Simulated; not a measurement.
# Run record: TiO$_{2}$

System: TiO$_{2}$, a measured crystal structure (space group P4_2/mnm); the cell holds 6 atoms. Source: COD entry 9007531, which need not be the ambient phase.

The calculation used DFT, r2SCAN, PAW, plane waves, scalar-relativistic in a development build ahead of 0.2.0.

The input:

```yaml
crystal:
  lattice:
    - [4.5941, 0.0, 0.0]
    - [0.0, 4.5941, 0.0]
    - [0.0, 0.0, 2.9589]
  atoms:
    - { symbol: Ti, position: [0.0, 0.0, 0.0], spin: 1.0 }
    - { symbol: Ti, position: [0.5, 0.5, 0.5], spin: -1.0 }
    - { symbol: O, position: [0.3057, 0.3057, 0.0] }
    - { symbol: O, position: [0.1943, 0.8057, 0.5] }
    - { symbol: O, position: [0.6943, 0.6943, 0.0] }
    - { symbol: O, position: [0.8057, 0.1943, 0.5] }
magnetization:
  spin_polarized: true
hamiltonian:
  xc: r2scan
  pseudopotentials: { kind: paw }
basis:
  ecutwfc: 500
kpoints:
  mp_grid: { grid: [5, 5, 7] }
scf:
  occupations: { method: fermi_dirac, width: 0.03 }
  lower_state_search: "off"
  convergence: { dr2_threshold: "1e-3 eV" }
output:
  forces: true
  stress: true
```

The run was started with:
```sh
dft run input.yaml --threads 2 --pin off --max-ram 5120MiB --backend cpu --events-out ev --progress --plain --runs-dir out
```

Output (shortened):

```
Warning: scf.convergence.dr2_threshold = 1e-3 eV is looser than this run's default, which is 1e-7 eV or tighter. The error in the forces grows as the threshold's square root, so leave the key out unless less accurate forces are enough
Warning: output.stress: scf.convergence.dr2_threshold = 1e-3 eV is looser than the 6e-10 eV advised for a printed stress (1e-10 eV for each atom of the cell: 6). [...]
Pseudopotentials: kind: paw
Pseudopotential: Ti, paw, valence charge 12, recommended cutoff 500 eV (meta_gga), Ti.paw
Pseudopotential: O, paw, valence charge 6, recommended cutoff 500 eV (meta_gga), O.paw
Functional definition: r2SCAN
Crystal: 6 atoms, lattice volume = 62.450 Å³
Basis set: ecut = 500 eV, 1559 PW (Γ), exchange–correlation on 144×144×96 points (64 copies of the dense FFT grid, shifted against one another)
Bands: 31, of which v1, the nominal top of the filled ones, is band 24 counted from 1 (23 counted from 0)
Symmetry: 8 space group operations
Space group: Cmmm (ITA 65), of the structure as read, at distance tolerance 4.0e-5 Å
Magnetic group: BNS 136.498 (UNI 1158), of the structure as read, at distance tolerance 4.0e-5 Å
k-points: 36 of 175
Non-local potential: Ti, projectors of the file, l = 0: 3, l = 1: 2, l = 2: 3, l = 3: 1
Non-local potential: O, projectors of the file, l = 0: 2, l = 1: 2, l = 2: 1
PAW frozen core: Ti, regenerated for the run's functional (the file was generated under x = pbe(κ = 0.804, μ = 0.2195149727645171), c = pbe(β = 0.06672455060314922))
PAW frozen core: O, regenerated for the run's functional (the file was generated under x = pbe(κ = 0.804, μ = 0.2195149727645171), c = pbe(β = 0.06672455060314922))
Initial density: superposition of atomic densities (chi_scale 0.1, normalization cell, long waves kept (reshape's long-wave potential 0.00 eV rms))
Starting moments: Σ|m| = 2 μB on 2 of 6 sites
Starting magnetic order: altermagnet, d-wave, planar spin-momentum locking; spin-degenerate planes through Γ normal to [0 1 0], [1 0 0] of the run's lattice
Initial wavefunctions: pseudopotential atomic-orbital guess
Functional: x = r2scan, c = r2scan; τ floored in thin density (d = 2e-4 eV/Å³)
SCF iter   1: F=-7290.567994 eV  HF=-7292.107873 eV  |F-HF|=1.54e0  |Δ(HF+E_count)|=         —  Δρ=5.96e-2 (↑5.96e-2 ↓5.96e-2)  dr2=4.10e0  dr2_τ=2.25e-1  dr2_m=1.10e0  M=0.000 μB ∫|m|=0.392 μB  β_m=0.30  ethr=3.10e-3  ⟨swp⟩=6.2  Hψ=9420  notcnv=0
preconditioner: auto → Resta (q_TF=auto, 2.611 Å⁻¹)  ε∞=6.8  [insulator: Δε(μ)=2.623 eV  Ē_g=11.034 eV  σ=0.030 eV  W_gap=1.00  n_scr=18 (ndim 8)  ℏωp=26.6 eV  f_vac=0.000  D(μ)=0.00/eV (n_scr^D=0)  ε∞_Penn≈6.8]
spin=Collinear: Resta preconditioning applied to the charge; magnetization (m = ρ↑ − ρ↓) channel mixes plain (no charge-response kernel on spin).
SCF iter   2: F=-7292.324270 eV  HF=-7292.122139 eV  |F-HF|=2.02e-1  |Δ(HF+E_count)|=   1.43e-2  Δρ=3.81e-2 (↑3.81e-2 ↓3.81e-2)  dr2=1.00e0  dr2_τ=3.33e-2  dr2_m=5.49e-1  M=0.000 μB ∫|m|=0.382 μB  β_m=0.30  ethr=3.10e-3  ⟨swp⟩=2.8  Hψ=4580  notcnv=0  defer=88  κ⁻¹=1.0e0(r=1)
SCF iter   3: F=-7292.494492 eV  HF=-7292.355433 eV  |F-HF|=1.39e-1  |Δ(HF+E_count)|=   2.33e-1  Δρ=2.74e-2 (↑2.74e-2 ↓2.74e-2)  dr2=3.88e-1  dr2_τ=1.45e-2  dr2_m=3.00e-1  M=0.000 μB ∫|m|=0.319 μB  β_m=0.30  ethr=2.08e-3  ⟨swp⟩=2.1  Hψ=3605  notcnv=0  defer=88  κ⁻¹=1.6e-2(r=2)
SCF iter   4: F=-7292.542798 eV  HF=-7292.488382 eV  |F-HF|=5.44e-2  |Δ(HF+E_count)|=   1.33e-1  Δρ=1.80e-2 (↑1.80e-2 ↓1.80e-2)  dr2=3.10e-2  dr2_τ=4.34e-3  dr2_m=1.76e-1  M=0.000 μB ∫|m|=0.234 μB  β_m=0.30  ethr=8.08e-4  ⟨swp⟩=2.0  Hψ=3578  notcnv=0  defer=88  κ⁻¹=4.0e-4(r=3)
SCF iter   5: F=-7292.565484 eV  HF=-7292.522952 eV  |F-HF|=4.25e-2  |Δ(HF+E_count)|=   3.46e-2  Δρ=1.33e-2 (↑1.33e-2 ↓1.33e-2)  dr2=7.41e-3  dr2_τ=2.03e-3  dr2_m=9.84e-2  M=0.000 μB ∫|m|=0.189 μB  β_m=0.30  ethr=6.46e-5  ⟨swp⟩=2.5  Hψ=3947  notcnv=0  defer=86  κ⁻¹=2.6e-4(r=4)
SCF iter   6: F=-7292.567021 eV  HF=-7292.548497 eV  |F-HF|=1.85e-2  |Δ(HF+E_count)|=   2.55e-2  Δρ=9.94e-3 (↑9.94e-3 ↓9.93e-3)  dr2=4.15e-3  dr2_τ=1.01e-3  dr2_m=5.56e-2  M=0.000 μB ∫|m|=0.152 μB  β_m=0.30  ethr=1.54e-5  ⟨swp⟩=2.1  Hψ=4230  notcnv=0  defer=86  κ⁻¹=1.4e-6(r=5)
SCF iter   7: F=-7292.572146 eV  HF=-7292.559241 eV  |F-HF|=1.29e-2  |Δ(HF+E_count)|=   1.07e-2  Δρ=7.48e-3 (↑7.48e-3 ↓7.48e-3)  dr2=2.16e-4  dr2_τ=5.61e-4  dr2_m=3.20e-2  M=0.000 μB ∫|m|=0.120 μB  β_m=0.30  ethr=8.64e-6  ⟨swp⟩=2.0  Hψ=4328  notcnv=0  defer=86
Mixer restart at iter 7: flushing history
spin-set hold released at iteration 7 (site moments contracting): the magnetisation degrees of freedom join the quasi-Newton model from the next iteration; the mixer history was flushed
SCF iter   8: F=-7292.573507 eV  HF=-7292.565984 eV  |F-HF|=7.52e-3  |Δ(HF+E_count)|=   6.74e-3  Δρ=5.66e-3 (↑5.66e-3 ↓5.66e-3)  dr2=1.03e-4  dr2_τ=3.05e-4  dr2_m=1.83e-2  M=0.000 μB ∫|m|=0.096 μB  β_m=0.30  ethr=4.51e-7  ⟨swp⟩=4.0  Hψ=6392  notcnv=0  κ⁻¹=1.0e0(r=1)
SCF iter   9: F=-7292.575488 eV  HF=-7292.575361 eV  |F-HF|=1.27e-4  |Δ(HF+E_count)|=   9.38e-3  Δρ=5.40e-4 (↑5.40e-4 ↓5.38e-4)  dr2=1.12e-5  dr2_τ=5.56e-6  dr2_m=1.64e-4  M=0.000 μB ∫|m|=0.019 μB  β_m=0.30  ethr=2.14e-7  ⟨swp⟩=4.6  Hψ=6896  notcnv=0  κ⁻¹=1.8e-3(r=2)
iter 10 did not close the SCF: its close was put off for a magnetic moment that had not settled (scf_convergence_deferred on its scf_iter line)
SCF iter  10: F=-7292.575521 eV  HF=-7292.575454 eV  |F-HF|=6.78e-5  |Δ(HF+E_count)|=   9.27e-5  Δρ=3.97e-4 (↑3.97e-4 ↓3.97e-4)  dr2=5.11e-6  dr2_τ=2.47e-6  dr2_m=8.95e-5  M=0.000 μB ∫|m|=0.014 μB  β_m=0.30  ethr=2.34e-8  ⟨swp⟩=1.0  Hψ=6974  notcnv=0  κ⁻¹=3.3e-4(r=3)
iter 11 did not close the SCF: its close was put off for a magnetic moment that had not settled (scf_convergence_deferred on its scf_iter line)
SCF iter  11: F=-7292.575555 eV  HF=-7292.575553 eV  |F-HF|=1.40e-6  |Δ(HF+E_count)|=   9.98e-5  Δρ=5.87e-5 (↑5.81e-5 ↓5.87e-5)  dr2=3.99e-7  dr2_τ=7.87e-8  dr2_m=1.88e-6  M=0.000 μB ∫|m|=0.002 μB  β_m=0.30  ethr=1.06e-8  ⟨swp⟩=1.0  Hψ=7312  notcnv=0  κ⁻¹=4.0e-5(r=4)
iter 12 did not close the SCF: its close was put off for a magnetic moment that had not settled (scf_convergence_deferred on its scf_iter line)
SCF iter  12: F=-7292.575555 eV  HF=-7292.575554 eV  |F-HF|=1.05e-6  |Δ(HF+E_count)|=   9.84e-7  Δρ=3.52e-5 (↑3.52e-5 ↓3.52e-5)  dr2=6.99e-8  dr2_τ=3.48e-8  dr2_m=6.96e-7  M=0.000 μB ∫|m|=0.001 μB  β_m=0.30  ethr=8.30e-10  ⟨swp⟩=1.0  Hψ=6724  notcnv=0  κ⁻¹=5.8e-6(r=5)
iter 13 did not close the SCF: its close was put off for a magnetic moment that had not settled (scf_convergence_deferred on its scf_iter line)
SCF iter  13: F=-7292.575556 eV  HF=-7292.575556 eV  |F-HF|=1.36e-7  |Δ(HF+E_count)|=   1.24e-6  Δρ=1.32e-5 (↑1.32e-5 ↓1.31e-5)  dr2=1.92e-8  dr2_τ=4.68e-9  dr2_m=9.57e-8  M=0.000 μB ∫|m|=0.000 μB  β_m=0.30  ethr=1.46e-10  ⟨swp⟩=1.0  Hψ=7206  notcnv=0  κ⁻¹=1.4e-6(r=6)
iter 14 did not close the SCF: its close was put off for a magnetic moment that had not settled (scf_convergence_deferred on its scf_iter line)
SCF iter  14: F=-7292.575556 eV  HF=-7292.575556 eV  |F-HF|=1.11e-8  |Δ(HF+E_count)|=   1.80e-7  Δρ=5.61e-6 (↑5.61e-6 ↓5.61e-6)  dr2=9.24e-10  dr2_τ=5.31e-10  dr2_m=1.79e-8  M=0.000 μB ∫|m|=0.000 μB  β_m=0.30  ethr=4.01e-11  ⟨swp⟩=1.0  Hψ=7229  notcnv=0  κ⁻¹=6.9e-8(r=7)
iter 15 did not close the SCF: its close was put off for a magnetic moment that had not settled (scf_convergence_deferred on its scf_iter line)
SCF iter  15: F=-7292.575556 eV  HF=-7292.575556 eV  |F-HF|=6.18e-11  |Δ(HF+E_count)|=   1.60e-8  Δρ=5.37e-7 (↑5.37e-7 ↓5.30e-7)  dr2=1.83e-10  dr2_τ=9.00e-12  dr2_m=1.09e-10  M=0.000 μB ∫|m|=0.000 μB  β_m=0.30  ethr=1.92e-12  ⟨swp⟩=1.0  Hψ=7291  notcnv=0  κ⁻¹=4.3e-9(r=8)
SCF iter  16: F=-7292.575556 eV  HF=-7292.575556 eV  |F-HF|=5.73e-11  |Δ(HF+E_count)|=  8.09e-11  Δρ=2.71e-7 (↑2.71e-7 ↓2.70e-7)  dr2=5.56e-11  dr2_τ=1.78e-12  dr2_m=2.14e-11  M=0.000 μB ∫|m|=0.000 μB  ethr=1.00e-12  ⟨swp⟩=1.0  Hψ=5702  notcnv=0
WARN: the starting moments were not kept: the SCF closed with an absolute magnetisation of 4.8e-6 μB, where they sum to 2 μB in size (2 sites). That is at most 0.1 of that sum. Measured as dr2_m measures the in/out step, that magnetisation stands 2.4e-12 eV from none, at or under the dr2_threshold of 1.0e-3 eV: it is no larger than a step whose dr2_m would equal this threshold. The system may hold no moment; this SCF shows only that its start led to no more than that. [...]
SCF 1 converged in 16 iterations: F = -7292.575556 eV  dr2 = 5.56e-11
  greatest PAW one-centre occupation: 1.000 electrons in one spin orbital (limit 2), on the Ti atom at site 0 (counted from 0), in its partial waves of l = 0
this state was not tested for a lower state beside it, because the mixer in use, unlike msr1, does not test its closes by its own steps (another_mixer; see scf.mixing.algorithm and scf.lower_state_search)
SCF converged after 16 iterations
Magnetization: 0.0000 μB (24.0000 up, 24.0000 down)
Absolute magnetization: 0.0000 μB (∫|ρ↑−ρ↓|, with the PAW one-centre terms)
Spin contamination: 0.0000 ħ² per cell (⟨S²⟩ above its minimum at these occupations)
Per-site moments (μB) at R_I (Å): [(5.5637e-7, 0.8022), (-5.5372e-7, 0.8022), (-1.2177e-7, 0.8022), (1.2309e-7, 0.8022), (-1.2177e-7, 0.8022), (1.2309e-7, 0.8022)]
Free energy (F): -7292.575556 eV
Harris-Foulkes:  -7292.575556 eV  (|F-HF|=5.73e-11)
Internal energy: -7292.575556 eV  (E = F + TS)
E sigma→0 (E₀):  -7292.575556 eV
Fermi energy:    9.901906 eV
--- Per-component energies (eV) ---
  E_band       = -441.084201
  E_kinetic    = 1251.211780
  E_local      = -3082.362455  (includes V_loc(G=0)·N_el)
  E_nonlocal   = 191.771757
  E_hartree    = 1171.902707
  E_xc         = -482.951035
  E_vxc        = -693.292979  (∫ρ·V_xc dr)
  E_paw        = -2747.318733  (= ΣΔE_a)
  E_vpaw       = -497.821110  (= ΣTr[D̂ρ^β])
  E_aug_tail   = 0.004731  (compensation charges beyond the density's cutoff)
  E_vtau       = 45.598423  (kinetic-family band-sum trace: ∫τ·v_τ [+ j·A + Jᵃ·Aᵃ] dr)
  E_ewald      = -3594.199628
  E_core_change = -0.634678  (= ΣΔE_core)
  E_smearing   = -0.000000  (= −TS)
  E_closure    = 0.000000  (closes the sum)
  Σ components = -7292.575556   (vs F -7292.575556, Δ=0.00e0)
--- Forces (eV/Å), atoms counted from 1 ---
  atom   1  Ti     0.00000000     0.00000000     0.00000000
  atom   2  Ti     0.00000000     0.00000000     0.00000000
  atom   3  O     -0.10379119    -0.10379119     0.00000000
  atom   4  O      0.10379032    -0.10379032     0.00000000
  atom   5  O      0.10379119     0.10379119     0.00000000
  atom   6  O     -0.10379032     0.10379032     0.00000000
  max |Σ_I F_I| component: 2.78e-17 eV/Å
--- Stress (GPa, compression-positive) ---
        0.340321      -0.000004       0.000000
       -0.000004       0.340321       0.000000
        0.000000       0.000000      -0.315813
  P = ⅓ Tr σ = 0.1216 GPa (1.216 kbar)
```

The log names the space group Cmmm, not the crystal's P4_2/mnm, as the starting moments make like atoms unequal.

Gaps of semilocal functionals run low against measured ones. Only one magnetic start was run, with no search, so the state need not be the lowest. The program warns that the starting moments weren't kept.

One setting is poor on purpose (density-residual threshold 1e-3 eV), but does no harm here: the energy is within 1 meV/atom of the default run's.

The run took 23 s on 2 threads of Arm Neoverse V1, with other jobs on the host, peak memory 0.58 GiB.
